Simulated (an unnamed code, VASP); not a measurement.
# Two plane-wave programs on TiPt

Contents of INCAR:

```
  ALGO = Normal
  EDIFF = 1E-7
  ENCUT = 520
  GGA = PE
  ISIF = 2
  ISMEAR = -1
  LASPH = T
  LCHARG = F
  LREAL = F
  LWAVE = F
  NBANDS = 18
  NELM = 80
  PREC = Accurate
  SIGMA = 0.05
```

The input KPOINTS:

```
k-points
0
Gamma
  8 8 8
```

File POSCAR:

```
TiPt
1.0
    3.2340048170      0.0000000000      0.0000000000
    0.0000000000      3.2340048170      0.0000000000
    0.0000000000      0.0000000000      3.2340048170
Pt Ti
1 1
Direct
    0.0000000000      0.0000000000      0.0000000000
    0.5000000000      0.5000000000      0.5000000000
```

File input.yaml:

```yaml
crystal:
  lattice:
    - [3.234004817, 0.0, 0.0]
    - [0.0, 3.234004817, 0.0]
    - [0.0, 0.0, 3.234004817]
  atoms:
    - { symbol: Pt, position: [0.0, 0.0, 0.0] }
    - { symbol: Ti, position: [0.5, 0.5, 0.5] }
hamiltonian:
  xc: pbe
  pseudopotentials: { kind: paw }
kpoints:
  mp_grid: { grid: [8, 8, 8] }
scf:
  occupations: { method: fermi_dirac, width: 0.05 }
output:
  forces: true
  stress: true
  eigenvalues: true
  write_density: true
  write_potential: true
  elf: true
  volumetric_format: npy
```

Change from the starting cell: volume scaled by 1.04.

Alike in both runs: task single point; functional PBE; k mesh 8 × 8 × 8; occupations fermi-dirac, width 0.05 eV; no spin polarisation.

|  | VASP | unnamed code |
| --- | --- | --- |
| version | VASP 6.6.1 | unnamed code |
| potentials or method | VASP PAW PBE potentials, release 64 (Pt, Ti_sv) | unnamed-code PAW |
| plane-wave cutoff (eV) | 520 | 420 |
| valence electrons in the cell | 22 | 30 |

```tsv
	VASP	unnamed code	unnamed code less VASP
gap on the k mesh at the Fermi level (eV)	none	none	-
pressure (GPa)	-8.3	-8.2	+0.16
```

A gap of «none» marks a metal or a gap that the smearing closes. The functional is the same, so the differences come from potentials, cutoffs and numerics. The two sets of potentials don't hold the same shells in valence.

The runs have no spin-orbit coupling, so splittings on Pt are missing.

Run times:

|  | VASP | unnamed code |
| --- | --- | --- |
| wall time | not given | 1.3 s |
| run on | 1 core | 2 threads |
| processor | AMD EPYC 9R45 (Zen 5) | Intel Xeon Platinum 8259CL (Skylake/Cascade Lake) |
| launch command | `mpirun -np 1 vasp_std > vasp.out` | `dft run input.yaml --threads 2 --pin off --max-ram 5120MiB --backend cpu --events-out ev --progress --plain --runs-dir out` |

Each time is that of a single run on a shared host, so it is rough. A time includes anything else that the run computed. The unnamed code was a development build.
